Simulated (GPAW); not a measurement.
# CsCdF3 (Pm-3m) in GPAW: equation of state with mBEEF

Aim: the equation of state of CsCdF3 with mBEEF.

All numbers are computed with GPAW 26.7.0; they aren't measurements. Logs are shortened: lines on timing, memory, paths and dates and some standing lists are left out, and cuts for length are marked. The log counts tension as positive stress, the text compression.

### Step 1. The crystal as given

It takes space group Pm-3m (No. 221, cubic). The conventional cell has a = 4.487 Å, b = 4.487 Å, c = 4.487 Å, α = 90.00°, β = 90.00°, γ = 90.00°. Cs (site symmetry m-3m) has 12 F at 3.17 Å as nearest neighbours. Around Cd (site symmetry m-3m) lie 6 F at 2.24 Å. F (site symmetry 4/mmm) is surrounded by 2 Cd at 2.24 Å.

The cell is a database's computed one.

### Step 2. Equation of state, mBEEF

File run.py:

```python
from ase.eos import EquationOfState
from ase.io import Trajectory
from ase.spacegroup import crystal
from ase.units import GPa
from gpaw import GPAW, PW

# Cs 1a
# Cd 1b
# F 3c
atoms = crystal(['Cs', 'Cd', 'F'],
                basis=[[0.0, 0.0, 0.0],
                       [0.5, 0.5, 0.5],
                       [0.5, 0.5, 0.0]],
                spacegroup=221, setting=1,  # Pm-3m
                cellpar=[4.48681068, 4.48681068, 4.48681068, 90.0, 90.0, 90.0],
                primitive_cell=True)

traj = Trajectory('eos.traj', 'w')
volumes, energies = [], []
for x in [0.94, 0.96, 0.98, 1.0, 1.02, 1.04, 1.06]:
    a = atoms.copy()
    a.set_cell(atoms.cell * x**(1 / 3), scale_atoms=True)
    calc = GPAW(mode=PW(800),
                xc='mBEEF',
                kpts={'size': (5, 5, 5), 'gamma': True},
                occupations={'name': 'fermi-dirac', 'width': 0.05},
                nbands=36,
                convergence={'density': 1e-05, 'energy': 1e-05},
                maxiter=150,
                txt=f'eos-{x:.2f}.txt')
    a.calc = calc
    energies.append(a.get_potential_energy(force_consistent=True))
    volumes.append(a.get_volume())
    p = -a.get_stress()[:3].mean() / GPa
    calc.write(f'eos-{x:.2f}.gpw')
    traj.write(a)
    print(f'{x:.2f} {volumes[-1]:10.4f} A^3 {energies[-1]:14.6f} eV {p:9.3f} GPa', flush=True)

v0, e0, B = EquationOfState(volumes, energies, eos='birchmurnaghan').fit()
print(f'V0 = {v0:.4f} A^3, E0 = {e0:.6f} eV, B0 = {B / GPa:.2f} GPa')
```

Potentials or basis: GPAW PAW data sets (gpaw-data 1.2.1), pw.

Started as:

```bash
> OMP_NUM_THREADS=1 python run.py
```

The program printed:

```text
__  _  _
 | _ |_)|_||  |
 |__||  | ||/\| - 26.7.0

Input parameters:
  mode=PW(ecut=800.0),
  convergence={'density': 1e-05, 'energy': 1e-05},
  kpts=MonkhorstPack(size=(5, 5, 5), gamma=True),
  maxiter=150,
  nbands=36,
  occupations=Occupations(name='fermi-dirac', width=0.05),
  xc=XC(name='mBEEF')

Diagonalizing LCAO Hamiltonian
Converting LCAO to pw mode
    .----------.
   /|          |
  / |          |
 *  |          |
 |F |   Cd     |
 |  .----------.
 | /  F       /
 |/     F    /
 Cs---------*

Atoms  # Å, Bohr magnetons
|   | symbol |        x |        y |        z |    initial magnetic moments |
|---|--------|----------|----------|----------|-----------------------------|
| 0 |     Cs | 0.000000 | 0.000000 | 0.000000 | ( 0.0000,  0.0000,  0.0000) |
| 1 |     Cd | 2.197609 | 2.197609 | 2.197609 | ( 0.0000,  0.0000,  0.0000) |
| 2 |      F | 2.197609 | 2.197609 | 0.000000 | ( 0.0000,  0.0000,  0.0000) |
| 3 |      F | 0.000000 | 2.197609 | 2.197609 | ( 0.0000,  0.0000,  0.0000) |
| 4 |      F | 2.197609 | 0.000000 | 2.197609 | ( 0.0000,  0.0000,  0.0000) |

Unit cell  # Å
| periodic |        x |        y |        z |  lengths |    angles |
|----------|----------|----------|----------|----------|-----------|
|      yes | 4.395217 | 0.000000 | 0.000000 | 4.395217 | 90.000000 |
|      yes | 0.000000 | 4.395217 | 0.000000 | 4.395217 | 90.000000 |
|      yes | 0.000000 | 0.000000 | 4.395217 | 4.395217 | 90.000000 |

Number of symmetries: 48
Symmetry operations  # r_c * U_cc + t_c -> r_c
|    | kind |            matrix            |
|----|------|------------------------------|
|  0 |  E   |  1, 0, 0,  0, 1, 0,  0, 0, 1 |
|  1 |  σ   |  1, 0, 0,  0, 1, 0,  0, 0,-1 |
|  2 |  σ   |  1, 0, 0,  0, 0, 1,  0, 1, 0 |
|  3 |  C4  |  1, 0, 0,  0, 0, 1,  0,-1, 0 |
|  4 |  C4  |  1, 0, 0,  0, 0,-1,  0, 1, 0 |
|  5 |  σ   |  1, 0, 0,  0, 0,-1,  0,-1, 0 |
|  6 |  σ   |  1, 0, 0,  0,-1, 0,  0, 0, 1 |
|  7 |  C2  |  1, 0, 0,  0,-1, 0,  0, 0,-1 |
|  8 |  σ   |  0, 1, 0,  1, 0, 0,  0, 0, 1 |
|  9 |  C2  |  0, 1, 0,  1, 0, 0,  0, 0,-1 |
| 10 |  C3  |  0, 1, 0,  0, 0, 1,  1, 0, 0 |
| 11 |  S6  |  0, 1, 0,  0, 0, 1, -1, 0, 0 |
| 12 |  S6  |  0, 1, 0,  0, 0,-1,  1, 0, 0 |
| 13 |  C3  |  0, 1, 0,  0, 0,-1, -1, 0, 0 |
| 14 |  C4  |  0, 1, 0, -1, 0, 0,  0, 0, 1 |
| 15 |  S4  |  0, 1, 0, -1, 0, 0,  0, 0,-1 |
| 16 |  C3  |  0, 0, 1,  1, 0, 0,  0, 1, 0 |
| 17 |  S6  |  0, 0, 1,  1, 0, 0,  0,-1, 0 |
| 18 |  σ   |  0, 0, 1,  0, 1, 0,  1, 0, 0 |
| 19 |  C4  |  0, 0, 1,  0, 1, 0, -1, 0, 0 |
| 20 |  C2  |  0, 0, 1,  0,-1, 0,  1, 0, 0 |
| 21 |  S4  |  0, 0, 1,  0,-1, 0, -1, 0, 0 |
| 22 |  S6  |  0, 0, 1, -1, 0, 0,  0, 1, 0 |
| 23 |  C3  |  0, 0, 1, -1, 0, 0,  0,-1, 0 |
| 24 |  S6  |  0, 0,-1,  1, 0, 0,  0, 1, 0 |
| 25 |  C3  |  0, 0,-1,  1, 0, 0,  0,-1, 0 |
| 26 |  C4  |  0, 0,-1,  0, 1, 0,  1, 0, 0 |
| 27 |  σ   |  0, 0,-1,  0, 1, 0, -1, 0, 0 |
| 28 |  S4  |  0, 0,-1,  0,-1, 0,  1, 0, 0 |
| 29 |  C2  |  0, 0,-1,  0,-1, 0, -1, 0, 0 |
| 30 |  C3  |  0, 0,-1, -1, 0, 0,  0, 1, 0 |
| 31 |  S6  |  0, 0,-1, -1, 0, 0,  0,-1, 0 |
| 32 |  C4  |  0,-1, 0,  1, 0, 0,  0, 0, 1 |
| 33 |  S4  |  0,-1, 0,  1, 0, 0,  0, 0,-1 |
| 34 |  S6  |  0,-1, 0,  0, 0, 1,  1, 0, 0 |
| 35 |  C3  |  0,-1, 0,  0, 0, 1, -1, 0, 0 |
| 36 |  C3  |  0,-1, 0,  0, 0,-1,  1, 0, 0 |
| 37 |  S6  |  0,-1, 0,  0, 0,-1, -1, 0, 0 |
| 38 |  σ   |  0,-1, 0, -1, 0, 0,  0, 0, 1 |
| 39 |  C2  |  0,-1, 0, -1, 0, 0,  0, 0,-1 |
| 40 |  σ   | -1, 0, 0,  0, 1, 0,  0, 0, 1 |
| 41 |  C2  | -1, 0, 0,  0, 1, 0,  0, 0,-1 |
| 42 |  C2  | -1, 0, 0,  0, 0, 1,  0, 1, 0 |
| 43 |  S4  | -1, 0, 0,  0, 0, 1,  0,-1, 0 |
| 44 |  S4  | -1, 0, 0,  0, 0,-1,  0, 1, 0 |
| 45 |  C2  | -1, 0, 0,  0, 0,-1,  0,-1, 0 |
| 46 |  C2  | -1, 0, 0,  0,-1, 0,  0, 0, 1 |
| 47 |  i   | -1, 0, 0,  0,-1, 0,  0, 0,-1 |

BZ-sampling:
  Number of BZ points: 125
  Number of IBZ points: 10

  Monkhorst-Pack size: [5, 5, 5]
  Monkhorst-Pack shift: [0, 0, 0]

K-points  # in reciprocal-cell coordinates
|   |                                coordinates |     weight |
|---|--------------------------------------------|------------|
| 0 | (  0.00000000,   0.00000000,   0.00000000) | 0.00800000 |
| 1 | (  0.20000000,   0.00000000,   0.00000000) | 0.04800000 |
| 2 | (  0.20000000,   0.20000000,   0.00000000) | 0.09600000 |
| 3 | (  0.20000000,   0.20000000,   0.20000000) | 0.06400000 |
| 4 | (  0.40000000,   0.00000000,   0.00000000) | 0.04800000 |
| 5 | (  0.40000000,   0.20000000,   0.00000000) | 0.19200000 |
| 6 | (  0.40000000,   0.20000000,   0.20000000) | 0.19200000 |
| 7 | (  0.40000000,   0.40000000,   0.00000000) | 0.09600000 |
| 8 | (  0.40000000,   0.40000000,   0.20000000) | 0.19200000 |
| 9 | (  0.40000000,   0.40000000,   0.40000000) | 0.06400000 |

Plane wave coefficients: 4385
Cutoff: 800.0 eV

Spin-components: 1 (collinear spins)
Bands:           36
Projectors:      26
Spin-degeneracy: 2
Datatype:        complex128

Parallelization:
  kpt:    1
  domain: 1
  band:   1

Density:
  Valence electrons: 42.0
  Components: 1
  Grid points: [30 30 30]
  Charge: 0.0  # |e|

Potential:
  Grid points: [30 30 30]

species:
  Cs:
    name:    Caesium
    Z:       55.0
    valence: 9
    core:    46
    charge:  0.0  # [|e|]
    compensation charges:
      type: gauss
      rc: 0.33  # [Å]
      lmax: 2
    cutoffs:
      filter: 2.06  # [Å]
      core: 2.51  # [Å]
    projectors
    | kind |    occ | energy [eV] | rcut [Å] |
    |------|--------|-------------|----------|
    |   5s |  2.000 |     -26.706 |    1.164 |
    |   6s |  1.000 |      -2.085 |    1.164 |
    |   5p |  6.000 |     -13.523 |    1.058 |
    |    p |        |      13.688 |    1.058 |
    |    d |        |       0.000 |    1.058 |

    Using partial waves for Cs as LCAO basis

  Cd:
    name:    Cadmium
    Z:       48.0
    valence: 12
    core:    36
    charge:  0.0  # [|e|]
    compensation charges:
      type: gauss
      rc: 0.38  # [Å]
      lmax: 2
    cutoffs:
      filter: 2.12  # [Å]
      core: 2.62  # [Å]
    projectors
    | kind |    occ | energy [eV] | rcut [Å] |
    |------|--------|-------------|----------|
    |   5s |  2.000 |      -5.655 |    1.191 |
    |   5p |  0.000 |      -1.186 |    1.228 |
    |   4d | 10.000 |     -11.739 |    1.164 |
    |    s |        |      21.556 |    1.191 |
    |    p |        |      26.026 |    1.228 |
    |    d |        |      15.473 |    1.164 |

    Using partial waves for Cd as LCAO basis

  F:
    name:    Fluorine
    Z:       9.0
    valence: 7
    core:    2
    charge:  0.0  # [|e|]
    compensation charges:
      type: gauss
      rc: 0.20  # [Å]
      lmax: 2
    cutoffs:
      filter: 1.14  # [Å]
      core: 0.74  # [Å]
    projectors
    | kind |    occ | energy [eV] | rcut [Å] |
    |------|--------|-------------|----------|
    |   2s |  2.000 |     -29.898 |    0.635 |
    |   2p |  5.000 |     -11.110 |    0.635 |
    |    s |        |      -2.687 |    0.635 |
    |    p |        |      16.102 |    0.635 |
    |    d |        |       0.000 |    0.635 |

    Using partial waves for F as LCAO basis

Reference energy: -372115.437178  # eV

eigensolver:
  PPCG
  Converge bands: occupied
  niter=2

density mixing:
  MSR1-Mixer
  Pratt-step length: 0.05
  Maximum mixing coefficient: 0.75
  Old densities: 10
  SVD Regularization: 0.005
  Good broyden scale: 1.0
  Trust region scale: 1.0
  Backstep threshold: 4.0
  History deletion threshold: 6.0
  Fourier metric: weight=20.0, sigma=0.015

occupation numbers:
  Fermi-Dirac:
    width: 0.0500  # eV

poisson solver:
  ecut: 6400.0  # eV

xc functional:
  name: mBEEF with 2 nearest neighbor stencil

convergence criteria:
- Maximum integral of absolute [dens]ity change: 1e-05 electrons / valence electron
- Maximum [total energy] change in last 3 cyles: 1e-05 eV / valence electron
- Maximum integral of absolute [eigenst]ate change: 4e-08 eV^2 / valence electron
maximum number of iterations: 150

SCF iterations
|iter     | |      energy | eigst |  dens |
|---------|-|-------------|-------|-------|
|iter:   1| | -364.993754 | -0.01 |       |
|iter:   2| | -344.115822 | -0.72 | -1.12 |
|iter:   3| |-125766006.262606 | +7.09 | -1.09 |
|iter:   4| | -240.501532 | +2.50 | +2.63 |
|iter:   5| | -349.728790 | +2.18 | -0.24 |
|iter:   6| | -343.016666 | +0.51 | -1.31 |
|iter:   7| | -343.049306 | -1.25 | -1.64 |
|iter:   8| | -343.093401 | -2.55 | -1.79 |
|iter:   9| | -343.091561 | -3.23 | -2.05 |
|iter:  10| | -343.084600 | -3.12 | -2.29 |
|iter:  11| | -343.084253 | -4.71 | -2.89 |
|iter:  12| | -343.084360c| -5.05 | -3.15 |
|iter:  13| | -343.084354c| -5.91 | -3.75 |
|iter:  14| | -343.084353c| -7.27 | -4.30 |
|iter:  15| | -343.084353c| -7.82c| -4.74 |
|iter:  16| | -343.084353c| -8.26c| -5.54c|

Converged in 16 steps
Energy contributions relative to reference atoms: (reference = -372115.437178)

Energy contributions:
  Kinetic:         105.159344
  Coulomb:         -92.424643
  Zero:              0.796482
  External:          0.000000
  Xc:             -356.615536
  Entropy:          -0.000000
  Spinorbit:         0.000000
  ----------------------------
  Free energy:    -343.084353
  Extrapolated:   -343.084353

dipole moment: (-37.876229, -37.876229, -37.876229)  # |e|*Ang

Fermi level: 5.268
Eigenvalues  # (at kpt = [0.000, 0.000, 0.000])
| band index |      eig [eV] | occ [0-2] |
|------------|---------------|-----------|
|          0 |       -19.938 |     2.000 |
|        ... |               |           |
|         13 |        -0.495 |     2.000 |
|         14 |        -0.495 |     2.000 |
|         15 |         0.686 |     2.000 |
|         16 |         0.686 |     2.000 |
|         17 |         0.686 |     2.000 |
|         18 |         1.080 |     2.000 |
|         19 |         1.080 |     2.000 |
|         20 |         1.080 |     2.000 |
|         21 |         7.011 |     0.000 |
|         22 |        10.755 |     0.000 |
|         23 |        10.755 |     0.000 |
|         24 |        13.681 |     0.000 |
|         25 |        13.681 |     0.000 |
|         26 |        13.681 |     0.000 |
|         27 |        13.938 |     0.000 |
|         28 |        16.543 |     0.000 |
|        ... |               |           |
|         35 |        22.883 |     0.000 |

Gap: 4.683 eV
Transition (v -> c):
  (s=0, k=7, n=20, [0.40, 0.40, 0.00]) -> (s=0, k=0, n=21, [0.00, 0.00, 0.00])
Direct/indirect transitions are different
Direct gap: 5.932 eV
Transition at: (s=0, k=0, n=20, [0.00, 0.00, 0.00])

Stress tensor  # eV/Ang^3
|         x |         y |         z |
|-----------|-----------|-----------|
| -0.035480 |  0.000000 |  0.000000 |
|  0.000000 | -0.035480 |  0.000000 |
|  0.000000 |  0.000000 | -0.035480 |

# Writing to eos-0.94.gpw (mode='')
```

Wall time 10 min (1 thread of Arm Neoverse V2, shared host); peak memory 1.2 GiB.

What came out:

```yaml
Equilibrium_volume: "18.70 Å³/atom (rough: see the caveat)"
Bulk_modulus: 58 GPa (rough)
```

Energy against volume, from the lowest point:
```tsv
volume (Å³/atom)	energy (meV/atom)
16.981	34.11
17.343	20.53
17.704	10.63
18.065	4.09
18.427	0.74
18.788	0.00
19.149	1.77
```

Caveat: the PAW data sets were made with another functional, which shifts forces and pressure a little. The run has no spin-orbit coupling, so splittings on Cs are missing.
